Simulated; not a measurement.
## CsH: the effect of functional

Crystal: CsH.

```xyz
2
Lattice="0.0000 3.1229 3.1229 3.1229 0.0000 3.1229 3.1229 3.1229 0.0000" Properties=species:S:1:pos:R:3 pbc="T T T"
Cs    0.0000    0.0000    0.0000
H     3.1229    3.1229    3.1229
```

The cell isn't the ideal one: volume scaled by 0.94.

Alike in all runs:

* Program: an electronic-structure code
* Task: single point
* Potentials or basis: all-electron LAPW, scalar-relativistic
* Basis error allowed: 0.001 eV/atom
* k mesh: 7 × 7 × 7
* Occupations: fermi-dirac, width 0.05 eV
* Spin: no spin polarisation

```csv
functional,cutoff,gap on the mesh (eV),pressure (GPa)
LDA,102 eV (chosen from the basis error),2.17,-0.8
PBEsol,103 eV (chosen from the basis error),?,?
r2SCAN,104 eV (chosen from the basis error),2.85,0.7
```

Problem. What does the run with functional PBEsol give?

Solution. gap on the mesh 2.34 eV; pressure 0.0 GPa.

Caveats: spin-orbit coupling is left out, which moves the levels of the heavy elements; an odd mesh through Γ misses points on the zone boundary, where band edges often lie.

Wall time of the runs with 2 atoms in the input: LDA single point, 2.1 s; PBEsol single point, 2.2 s; r2SCAN single point, 3.2 s. They ran on one thread of AMD EPYC 7R43 (Zen 3). Each time covers all that its run computed. The hosts were shared, and the program was a development build.
